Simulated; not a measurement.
This was printed by a script on the Python package of the program (0.2.0), for a convergence test of the plane-wave cutoff of Co₂As, space group P-6m2. What did the script look like? Level of theory (first run): LDA, PAW, cutoff 250 eV, 9×9×11 k-points, Fermi-Dirac smearing of 0.1 eV, collinear spin. The script varies cutoff (eV): 250, 325, 400, 475.

The script reads `POSCAR`:
```text
Co2As
1.0
   3.91560080    0.00000000    0.00000000
  -1.95780040    3.39100977    0.00000000
   0.00000000    0.00000000    2.76049600
Co As
2 1
Direct
   0.66666667    0.33333333    0.00000000
   0.33333333    0.66666667    0.50000000
   0.00000000    0.00000000    0.50000000
```

```console
$ python ecut.py
  cutoff (eV)    F/atom (eV)    iterations    moment (muB)    plane waves
-------------  -------------  ------------  --------------  -------------
          250     -4963.4935            12          1.4642            343
          325     -4966.2564            13          1.5166            453
          400     -4966.3921            13          1.5251            657
          475     -4966.3948            13          1.5256            843
250: +2901.29 meV/atom
325: +138.46 meV/atom
400: +2.77 meV/atom
```

One script that gives this output:

`ecut.py`
```python
# -*- coding: utf-8 -*-
'''Cutoff test for Co2As.'''

import warnings

import dft as az
from ase.io import read
from tabulate import tabulate


def main():
    warnings.simplefilter('ignore', az.DeckWarning)

    atoms = read('POSCAR', format='vasp')
    co2as = az.Crystal.from_ase(atoms).moments(Co=2.5)

    setup = co2as.calculation()
    setup = setup.functional('lda')
    setup = setup.kpoints(9, 9, 11).occupations(az.OccupationsMethod.FERMI_DIRAC, width=0.1)
    setup = setup.spin('collinear')

    rows = []
    for value in [250, 325, 400, 475]:
        report = setup.basis(value).run(threads=1, backend='cpu').report
        rows.append((value, report['free_energy_ev'] / len(report['lattice']['sites']), report['n_iterations'], report['magnetization_mub'], report['n_pw']))

    print(tabulate(rows, headers=['cutoff (eV)', 'F/atom (eV)', 'iterations', 'moment (muB)', 'plane waves'], floatfmt='.4f', tablefmt='simple'))

    # the last row is the reference
    for row in rows[:-1]:
        shift = 1000 * (row[1] - rows[-1][1])
        print(f'{row[0]}: {shift:+.2f} meV/atom' + ('  (within 2 meV)' if abs(shift) < 2 else ''))


if __name__ == '__main__':
    main()
```

Caveats:
- The magnetic order follows from the starting moments and needn't be the lowest.
- The mesh is modest for a metal, so energies can be off by several to tens of meV an atom and pressures by half a GPa or more; differences at equal mesh fare better.
- The structure comes from a database of computed cells and needn't be a stable or known phase.
- Shifts are counted from the last row, which is itself no proven limit.
- The script silences the warnings on its input, which a real study should read.
- It ran for 120 s on 1 thread of Arm Neoverse V1, with other jobs on the host, peak memory 0.62 GiB.
